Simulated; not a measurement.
# SiO2 (P6_422) in the unnamed code: further runs

One crystal, SiO2, is run at these levels: HSE06, PBE0; tasks: single point.

Everything below comes from runs of the unnamed code. Logs are shortened: lines on timing, memory, paths and dates and some standing lists are left out, and cuts for length are marked.

## (1) Starting point

Symmetry: P6_422, No. 181, hexagonal system. The conventional cell has a = 5.061 Å, b = 5.061 Å, c = 5.541 Å, α = 90.00°, β = 90.00°, γ = 120.00°. Si (site symmetry 222) is surrounded by 4 O at 1.61 Å. O (site symmetry 2) is surrounded by 2 Si at 1.61 Å.

The cell comes from a database or a generator and needn't be the stable form of this composition.

## (2) Single point, HSE06

The input, input:

```
crystal:
  lattice:
    - [5.0605222284, 0.0, 0.0]
    - [-2.5302611142, 4.3825408062, 0.0]
    - [0.0, 0.0, 5.54135331]
  atoms:
    - { symbol: Si, position: [0.5, 0.0, 0.0] }
    - { symbol: Si, position: [0.5, 0.5, 0.6666666667] }
    - { symbol: Si, position: [0.0, 0.5, 0.3333333333] }
    - { symbol: O, position: [0.20860537, 0.79139463, 0.1666666667] }
    - { symbol: O, position: [0.20860537, 0.41721074, 0.5] }
    - { symbol: O, position: [0.41721074, 0.20860537, 0.8333333333] }
    - { symbol: O, position: [0.79139463, 0.20860537, 0.1666666667] }
    - { symbol: O, position: [0.79139463, 0.58278926, 0.5] }
    - { symbol: O, position: [0.58278926, 0.79139463, 0.8333333333] }
hamiltonian:
  xc: hse06
  pseudopotentials: { kind: paw }
kpoints:
  mp_grid: { grid: [4, 4, 4] }
scf:
  occupations: { method: fermi_dirac, width: 0.05 }
output:
  forces: true
  stress: true
  eigenvalues: true
```

Potentials or basis: unnamed-code PAW.

The log of the run:

```text
Warning: output.stress: scf.convergence.dr2_threshold = 1e-7 eV (the SCF's general default) is looser than the 9e-10 eV advised for a printed stress (1e-10 eV for each atom of the cell: 9). What an SCF threshold leaves in a stress goes as its square root, and in the free energy as the threshold itself, and one threshold admits the most on a small cell: of the crystals measured, under no hybrid functional and no lock of the moments, on runs that ended without the residual-converged pass, on stresses that held no estimate of that error, the worst erred by over 100 MPa in a component at 1e-7 eV an atom and by under 5 at 1e-10. Set scf.convergence.dr2_threshold to 9e-10 eV or tighter. The threshold is an SCF's pass mark: one that does not reach it within its budget of iterations ends unconverged, or closes short of it on a stop that the run arms, and scf.convergence.dr2_threshold's page says what that costs each kind of run
Warning: output.stress: scf.exx.energy_threshold = 1e-6 eV is looser than the 9e-8 eV advised for a stress under a hybrid functional (1e-8 eV for each atom of the cell: 9). Every SCF of the exchange loop can meet its threshold on dr2 while the loop round them stops early: no threshold on dr2 bounds what that leaves in the stress. Set scf.exx.energy_threshold to 9e-8 eV or tighter. The threshold is the loop's pass mark: a loop that does not reach it within its budget of cycles ends unconverged, and scf.exx.energy_threshold's page has the law
GPUs: using 1 of 1 available (devices: 1).
Engine: dft, x86_64-unknown-linux-gnu
Pseudopotentials: kind: paw
Pseudopotential: Si, paw, valence charge 4, recommended cutoff 420 eV (normal), Si.paw
Pseudopotential: O, paw, valence charge 6, recommended cutoff 420 eV (normal), O.paw
Functional definition: HSE06
  parameter a = 0.25
  parameter omega = 0.11/bohr
  exchange = pbe_x - a*pbe_x_sr(omega) + a*exact_x_sr(omega)
  correlation = pbe_c
device memory: the entry about to start is reckoned to put 1.2 GiB on a device that reports 50.6 GiB free (of which the cap on the GPU budget leaves the run 18.0 GiB)
GPU FFT provider: cuFFT
GPU libraries: cuBLAS 13.8.2, cuFFT 12.4.0, cuSOLVER 12.3.4
Crystal: 9 atoms, lattice volume = 122.896 Å³
Basis set: ecut = 420 eV, 2449 PW (Γ), exchange–correlation on 72×72×80 points (8 copies of the dense FFT grid, shifted against one another)
Bands: 33, of which v1, the nominal top of the filled ones, is band 24 counted from 1 (23 counted from 0)
Symmetry: 12 space group operations
Space group: P6422 (ITA 181), of the structure as read, at distance tolerance 5.0e-5 Å
k-points: 12 of 64
Non-local potential: Si, projectors of the file, l = 0: 2, l = 1: 2, l = 2: 2
Non-local potential: O, projectors of the file, l = 0: 2, l = 1: 2, l = 2: 1
PAW form: soft (Blöchl's): semilocal exchange-correlation on the pseudo side does not see the compensation charge
PAW frozen core: Si, regenerated for the run's functional, and the local potential with it (the file was generated under x = pbe(κ = 0.804, μ = 0.2195149727645171), c = pbe(β = 0.06672455060314922))
PAW frozen core: O, regenerated for the run's functional, and the local potential with it (the file was generated under x = pbe(κ = 0.804, μ = 0.2195149727645171), c = pbe(β = 0.06672455060314922))
PAW one-centre angular grid: Si, 110 points (default); XC on 64 Gauss nodes
PAW one-centre angular grid: O, 110 points (default); XC on 96 Gauss nodes
Initial density: superposition of atomic densities (neutral atoms: chi_scale 0, normalization atom), corrected by the library's trained network
Initial wavefunctions: pseudopotential atomic-orbital guess
GPU buffer pool allocated for 51840 grid points (all kernels)
GPU transforms: local potential and band sums: pruned to the plane-wave sphere, on 36×36×40
Functional: x = pbe(κ = 0.804, μ = 0.2195149727645171), c = pbe(β = 0.06672455060314922), warm-up for x = pbe(κ = 0.804, μ = 0.2195149727645171) + 0.25 (exact − pbe) at short range (hse, ω = 0.20786987370883472 Å⁻¹), c = pbe(β = 0.06672455060314922); HSE06 as pw.x's `hse` composes it (authors' and Libxc's form: `xc: wpbeh`)
SCF iter   1: F=—  HF=-5322.137750 eV  |F-HF|=—  |Δ(HF+E_count)|=         —  Δρ=1.44e-3  dr2=1.53e-3  ethr=1.77e-3  ⟨swp⟩=2.2  Hψ=2995  notcnv=0
preconditioner: auto → none  [insulator: Δε(μ)=5.709 eV  Ē_g=16.853 eV  σ=0.050 eV  W_gap=1.00  n_scr=22 (ndim 8)  ℏωp=23.2 eV  f_vac=0.192  D(μ)=0.00/eV (n_scr^D=0)]
iter 2 solved again at ethr=2.39e-7 eV; its pass at ethr=3.19e-6 eV (dr2=1.15e-4 eV) is discarded
SCF iter   2: F=-5322.139139 eV  HF=-5322.138719 eV  |F-HF|=4.20e-4  |Δ(HF+E_count)|=   9.69e-4  Δρ=5.83e-4  dr2=1.17e-4  ethr=2.39e-7  ⟨swp⟩=2.3  Hψ=1700  notcnv=0
SCF 1 stopped early in 2 iterations: F = -5322.139139 eV  dr2 = 1.17e-4
device memory: the entry about to start is reckoned to put 1.7 GiB on a device that reports 47.1 GiB free (of which the cap on the GPU budget leaves the run 18.0 GiB)
GPU FFT provider: cuFFT
GPU libraries: cuBLAS 13.8.2, cuFFT 12.4.0, cuSOLVER 12.3.4
Initial density: handed on by an earlier stage of this run
Initial wavefunctions: those handed on with the density
GPU buffer pool allocated for 51840 grid points (all kernels)
GPU transforms: local potential and band sums: pruned to the plane-wave sphere, on 36×36×40
Functional: x = pbe(κ = 0.804, μ = 0.2195149727645171) + 0.25 (exact − pbe) at short range (hse, ω = 0.20786987370883472 Å⁻¹), c = pbe(β = 0.06672455060314922); HSE06 as pw.x's `hse` composes it (authors' and Libxc's form: `xc: wpbeh`)
Exchange kernel: α = 0.2500, screened, ω = 0.2079 Å⁻¹, Wigner–Seitz truncation, v(0) = 1045.4426 eV·Å³, q-mesh 4×4×4, nearest image of the exchange supercell L = 20.24 Å, pair-density grid 24×24×27, without the augmentation charges, whose exchange is taken in its separable form by FFT convolution over the k-point mesh (sized by the pseudopotential files, 30×30×40 at the most), smooth part of the exact exchange by density-matrix convolution in up to 2.66 GiB of GPU memory as planned if the GPU has room (build and FFT work areas not counted)
Frozen-core exchange: fock
SCF iter   1: F=—  HF=-5323.242002 eV  |F-HF|=—  |Δ(HF+E_count)|=         —  Δρ=6.47e-3  dr2=4.07e-2  ethr=2.43e-6  ⟨swp⟩=12.0  Hψ=2103  notcnv=0
preconditioner: auto → none  [insulator: Δε(μ)=7.515 eV  Ē_g=19.375 eV  σ=0.050 eV  W_gap=1.00  n_scr=22 (ndim 8)  ℏωp=23.2 eV  f_vac=0.191  D(μ)=0.00/eV (n_scr^D=0)]
SCF iter   2: F=—  HF=-5323.228869 eV  |F-HF|=—  |Δ(HF+E_count)|=   1.31e-2  Δρ=3.62e-3  dr2=6.31e-3  ethr=2.43e-6  ⟨swp⟩=4.2  Hψ=1382  notcnv=0
SCF iter   3: F=—  HF=-5323.241954 eV  |F-HF|=—  |Δ(HF+E_count)|=   1.31e-2  Δρ=1.47e-3  dr2=2.47e-3  ethr=2.43e-6  ⟨swp⟩=5.4  Hψ=1144  notcnv=0  defer=3
SCF iter   4: F=—  HF=-5323.241139 eV  |F-HF|=—  |Δ(HF+E_count)|=   8.15e-4  Δρ=1.39e-4  dr2=3.70e-5  ethr=2.43e-6  ⟨swp⟩=3.6  Hψ=965  notcnv=0
SCF iter   5: F=—  HF=-5323.241314 eV  |F-HF|=—  |Δ(HF+E_count)|=   1.76e-4  Δρ=1.60e-4  dr2=2.71e-5  ethr=3.23e-8  ⟨swp⟩=5.5  Hψ=1263  notcnv=0  defer=4
SCF iter   6: F=-5323.241305 eV  HF=-5323.241306 eV  |F-HF|=1.21e-6  |Δ(HF+E_count)|=   8.07e-6  Δρ=3.87e-5  dr2=2.23e-6  ethr=3.23e-8  ⟨swp⟩=3.7  Hψ=971  notcnv=0
SCF 2 stopped early in 6 iterations: F = -5323.241305 eV  dr2 = 2.23e-6
  Residual-converged pass: ⟨swp⟩=4.0  Hψ=1158  notcnv=0  max |occ|·‖R‖ = 6.4e-6 eV (tolerance 6.7e-6 eV)  dr2=2.34e-6  dr2_onsite=6.29e-8  max |Δocc| = 0.0e0
hybrid outer 1: dexx = +1.598e-2 eV, tail = 2.61e-5 eV
GPU FFT provider: cuFFT
GPU libraries: cuBLAS 13.8.2, cuFFT 12.4.0, cuSOLVER 12.3.4
GPU buffer pool allocated for 51840 grid points (all kernels)
GPU transforms: local potential and band sums: pruned to the plane-wave sphere, on 36×36×40
Exchange kernel: α = 0.2500, screened, ω = 0.2079 Å⁻¹, Wigner–Seitz truncation, v(0) = 1045.4426 eV·Å³, q-mesh 4×4×4, nearest image of the exchange supercell L = 20.24 Å, pair-density grid 24×24×27, without the augmentation charges, whose exchange is taken in its separable form by FFT convolution over the k-point mesh (sized by the pseudopotential files, 30×30×40 at the most), smooth part of the exact exchange by density-matrix convolution in up to 2.66 GiB of GPU memory as planned if the GPU has room (build and FFT work areas not counted)
Frozen-core exchange: fock
SCF iter   1: F=—  HF=-5323.241428 eV  |F-HF|=—  |Δ(HF+E_count)|=         —  Δρ=4.40e-5  dr2=9.80e-7  ethr=2.72e-7  ⟨swp⟩=8.7  Hψ=997  notcnv=0
preconditioner: auto → none  [insulator: Δε(μ)=7.505 eV  Ē_g=19.347 eV  σ=0.050 eV  W_gap=1.00  n_scr=22 (ndim 8)  ℏωp=23.2 eV  f_vac=0.200  D(μ)=0.00/eV (n_scr^D=0)]
SCF iter   2: F=—  HF=-5323.241429 eV  |F-HF|=—  |Δ(HF+E_count)|=   4.61e-7  Δρ=1.70e-5  dr2=2.22e-7  ethr=1.82e-9  ⟨swp⟩=4.0  Hψ=1160  notcnv=0
SCF iter   3: F=—  HF=-5323.241429 eV  |F-HF|=—  |Δ(HF+E_count)|=   2.42e-7  Δρ=8.15e-6  dr2=5.84e-8  ethr=4.03e-10  ⟨swp⟩=4.1  Hψ=750  notcnv=0  defer=15
SCF iter   4: F=-5323.241429 eV  HF=-5323.241429 eV  |F-HF|=3.06e-10  |Δ(HF+E_count)|=   1.48e-8  Δρ=1.46e-6  dr2=1.71e-9  ethr=1.17e-10  ⟨swp⟩=5.3  Hψ=991  notcnv=0  defer=10
SCF 3 converged in 4 iterations: F = -5323.241429 eV  dr2 = 1.71e-9
  Residual-converged pass: ⟨swp⟩=3.9  Hψ=996  notcnv=0  max |occ|·‖R‖ = 9.1e-7 eV (tolerance 9.4e-7 eV)  dr2=1.47e-9  dr2_onsite=3.21e-10  max |Δocc| = 0.0e0
hybrid outer 2: dexx = +2.977e-7 eV, tail = 9.40e-9 eV, Δε = 8.09e-4 eV (about 1.81e-5 eV left of the loop's levels), ΔF = 3.33e-3 eV/Å (tail 2.97e-4)
hybrid SCF converged: 2 outer / 10 inner (+2 warm-up), last move |dexx| = 2.98e-7 eV, tail = 9.40e-9 eV
Stability not checked: this state was not tested for a lower state beside it, because the functional holds exact exchange (a hybrid, or Hartree-Fock), whose exchange loop this test does not read (fock_operator; see scf.lower_state_search)
Free energy (F): -5323.241429 eV
Frozen-core exchange: fock
Harris-Foulkes:  -5323.241429 eV  (|F-HF|=3.06e-10)
Internal energy: -5323.241429 eV  (E = F + TS)
E sigma→0 (E₀):  -5323.241429 eV
Fermi energy:    4.339449 eV
--- Per-component energies (eV) ---
  E_band       = -330.363809
  E_kinetic    = 1215.869303
  E_local      = -3182.418331  (includes V_loc(G=0)·N_el)
  E_nonlocal   = 352.472326
  E_hartree    = 1158.979646
  E_xc         = -492.918144
  E_vxc        = -567.734868  (∫ρ·V_xc dr)
  E_exx        = -138.448462  (= α·E_x^exact, valence–valence)
  E_paw        = -2477.689024  (= ΣΔE_a)
  E_vpaw       = -189.628291  (= ΣTr[D̂ρ^β])
  E_aug_tail   = 0.015562  (compensation charges beyond the density's cutoff)
  E_ewald      = -1758.766989
  E_core_change = -0.337308  (= ΣΔE_core)
  E_smearing   = -0.000000  (= −TS)
  E_closure    = -0.000009  (closes the sum)
  Σ components = -5323.241429   (vs F -5323.241429, Δ=9.09e-13)
--- Forces (eV/Å), atoms counted from 1 ---
  atom   1  Si    -0.00000000     0.00000000     0.00000000
  atom   2  Si     0.00000000     0.00000000    -0.00000000
  atom   3  Si     0.00000000    -0.00000000     0.00000000
  atom   4  O      0.01437811    -0.00830121     0.00000000
  atom   5  O      0.00000000     0.01660241     0.00000000
  atom   6  O      0.01437811     0.00830121     0.00000000
  atom   7  O     -0.01437811     0.00830121     0.00000000
  atom   8  O      0.00000000    -0.01660241     0.00000000
  atom   9  O     -0.01437811    -0.00830121     0.00000000
  max |Σ_I F_I| component: 6.94e-18 eV/Å
--- Stress (GPa, compression-positive) ---
        0.104824       0.000000       0.000000
        0.000000       0.104824       0.000000
        0.000000       0.000000       0.102686
  P = ⅓ Tr σ = 0.1041 GPa (1.041 kbar)
--- Band table (eV; the first three rows and the last of 12) ---
  k-point 0: bands = ["-20.4532", "-18.9181", "-18.9181", "-18.2937", "-18.2484", "-18.2484", "-8.4194", "-8.4194", "-5.3980", "-5.1593", "-5.0478", "-5.0478", "-2.5612", "-2.5075", "-2.5075", "-2.1932", "-1.2631", "-1.2510", "-1.2510", "-0.5260", "-0.5260", "0.0592", "0.0592", "0.3336", "8.0328", "11.4481", "11.4481", "11.7098", "11.7098", "12.7184", "13.7593", "14.8672", "15.8072"]
  k-point 1: bands = ["-20.3345", "-19.4904", "-18.4367", "-18.2864", "-18.2552", "-18.2479", "-9.3288", "-7.2403", "-5.4792", "-5.4329", "-5.4051", "-4.5446", "-2.5600", "-2.4394", "-2.2946", "-2.0050", "-1.5322", "-1.3663", "-1.2969", "-1.1986", "-0.4514", "0.0110", "0.4019", "0.4598", "8.5955", "11.1303", "11.1504", "11.6554", "12.3599", "13.1381", "13.4060", "14.6529", "15.3432"]
  k-point 2: bands = ["-19.9956", "-19.9956", "-18.2699", "-18.2699", "-18.2485", "-18.2421", "-9.6756", "-6.1364", "-6.1364", "-5.5618", "-5.5618", "-4.2794", "-2.3598", "-2.3598", "-2.1771", "-1.7268", "-1.7268", "-1.6426", "-1.6426", "-1.3961", "-0.6576", "0.2151", "0.5230", "0.5230", "9.9195", "9.9195", "10.9239", "12.3622", "12.3622", "12.9583", "14.1882", "14.1882", "14.8551"]
  k-point 11: bands = ["-19.9378", "-19.5053", "-18.9545", "-18.2992", "-18.2812", "-18.2663", "-8.3997", "-7.2606", "-6.5552", "-5.0521", "-4.9975", "-4.7069", "-2.8718", "-2.6783", "-2.2885", "-1.8534", "-1.7003", "-1.3954", "-0.8164", "-0.6752", "-0.4900", "-0.2760", "-0.0297", "0.0162", "11.1108", "11.3928", "11.9121", "12.1210", "12.3967", "12.7161", "13.0281", "13.6448", "13.9547"]
```

It took 16 s on 1 × NVIDIA H100 80GB HBM3 with 2 threads of AMD EPYC 7R13 (Zen 3), shared host; peak memory 2.2 GiB.

Results:

* Free energy: -5323.2414 eV
* Pressure: 0.1 GPa
* Largest force: 0.017 eV/Å
* Band gap on the k mesh: 7.51 eV, indirect (least direct gap 7.70 eV)

Forces on the atoms (eV/Å):
```
Si   0.000  0.000  0.000
Si   0.000  0.000  0.000
Si   0.000  0.000  0.000
O    0.014 -0.008  0.000
O    0.000  0.017  0.000
O    0.014  0.008  0.000
O   -0.014  0.008  0.000
O    0.000 -0.017  0.000
O   -0.014 -0.008  0.000
```

Caveat: the pressure holds a Pulay correction of +0.4 GPa for the finite cutoff; the PAW data sets come from PBE, with cores solved anew for the run's functional, which leaves a small shift of forces and pressure; the thresholds are loose for stress. A k mesh can miss the band edges.

## (3) Single point, PBE0

input: that of step 2 with these lines changed.

```diff
@@ -16,3 +16,3 @@
 hamiltonian:
-  xc: hse06
+  xc: pbe0
   pseudopotentials: { kind: paw }
```

Potentials or basis: unnamed-code PAW.

Run time: 20 s. Hardware: 1 × NVIDIA H100 80GB HBM3 with 2 threads of AMD EPYC 7R13 (Zen 3), shared host; peak memory 2.2 GiB.

It converged, with:

| Property | Result |
| --- | --- |
| Free energy | -5324.2911 eV |
| Pressure | 0.0 GPa |
| Largest force | 0.022 eV/Å |
| Band gap on the k mesh | 8.27 eV, indirect (least direct gap 8.47 eV) |

Forces in eV/Å, atoms in the order of the input:
```
Si   0.000  0.000  0.000
Si   0.000  0.000  0.000
Si   0.000  0.000  0.000
O    0.019 -0.011  0.000
O    0.000  0.022  0.000
O    0.019  0.011  0.000
O   -0.019  0.011  0.000
O    0.000 -0.022  0.000
O   -0.019 -0.011  0.000
```

Levels at points of the mesh, in eV from the valence-band top:
| k point | band 21 | band 22 | band 23 | band 24 | band 25 | band 26 | band 27 | band 28 |
| --- | --- | --- | --- | --- | --- | --- | --- | --- |
| (0.00, 0.00, 0.00) | -1.06 | -0.47 | -0.47 | -0.19 | 8.27 | 11.71 | 11.71 | 11.97 |
| (0.00, 0.00, -0.50) | -1.19 | -0.31 | 0.00 | 0.00 | 10.17 | 10.17 | 11.18 | 12.62 |
| (0.00, -0.50, 0.00) | -1.19 | -1.07 | -0.37 | 0.00 | 10.43 | 11.27 | 12.38 | 12.49 |
| (0.00, -0.50, -0.50) | -0.97 | -0.76 | -0.73 | -0.36 | 11.51 | 11.92 | 11.97 | 12.12 |

Caveat: the pressure holds a Pulay correction of +0.4 GPa for the finite cutoff; the PAW data sets come from PBE, with cores solved anew for the run's functional, which leaves a small shift of forces and pressure; the thresholds are loose for stress. A k mesh can miss the band edges.
